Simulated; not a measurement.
Crystal: SrGeO3.

```xyz
5
Lattice="3.8568 0.0000 0.0000 0.0000 3.8568 0.0000 0.0000 0.0000 3.8568" Properties=species:S:1:pos:R:3 pbc="T T T"
Sr    0.0000    0.0000    0.0000
Ge    1.9284    1.9284    1.9284
O     0.0000    1.9284    1.9284
O     1.9284    0.0000    1.9284
O     1.9284    1.9284    0.0000
```

The cell comes from a database or a generator and needn't be the stable form of this composition.

Program: an electronic-structure code. Alike in all runs: potentials or basis built-in PAW; cell as given. Hardware: 2 threads of Arm Neoverse V2 (shared host).

Task: Order these runs on this cell by their wall time, lowest first.
A. task single point; level r2SCAN+D3(BJ); spin SOC, no magnetisation; k mesh 5 × 5 × 5; cutoff (eV) 500; smearing gaussian 0.05 eV
B. task band structure; level LDA; spin SOC, no magnetisation; k mesh 5 × 5 × 5; cutoff (eV) 420; smearing gaussian 0.05 eV; points for each segment of the path 14
C. task single point; level LDA; spin off; k mesh 7 × 7 × 7; cutoff (eV) 420; smearing gaussian 0.1 eV

Result: C (0.98 s), A (7.4 s), B (21 s).

Caveats: the dispersion damping was fitted for another functional or another form of the correction (some runs).

Runs at the PBE level aren't shown here.
